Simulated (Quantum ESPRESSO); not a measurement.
**Sn2Ir: equation of state with LDA**

Crystal: Sn2Ir.

```
Ir Sn
1.0
     0.00000    3.16900    3.16900
     3.16900    0.00000    3.16900
     3.16900    3.16900    0.00000
Ir Sn
1 2
Direct
  0.00000 0.00000 0.00000
  0.75000 0.75000 0.75000
  0.25000 0.25000 0.25000
```

```
Program                     : Quantum ESPRESSO 7.5
Task                        : equation of state
Functional                  : LDA
Potentials or basis         : GBRV 1.5 LDA
Cutoff                      : 925 eV
Density cutoff              : 7401 eV
k mesh                      : 7 × 7 × 7
Occupations                 : fermi-dirac, width 0.05 eV
Spin                        : no spin polarisation
Form of the LDA correlation : PZ81
Mixing beta                 : 0.5
Most SCF iterations         : 120
SCF threshold               : 6e-10 Ry
```

```json
{
 "Equilibrium volume": "20.83 Å³/atom",
 "Bulk modulus": "134 GPa",
 "Pressure derivative of the bulk modulus": "6.0 (rough: it moves with the points fitted)"
}
```

Energy against volume, from the lowest point:
```csv
volume (Å³/atom),energy (meV/atom)
19.944,17.35
20.368,4.40
20.792,0.00
21.217,2.89
21.641,12.08
22.065,26.75
22.490,46.24
```

All runs of the series together: 4.7 min on 2 threads of AMD EPYC 7R43 64-Core Processor (Zen 3), on a shared host.

The run has no spin-orbit coupling, so splittings on Ir are missing. Zero-point motion and thermal expansion aren't in these numbers.
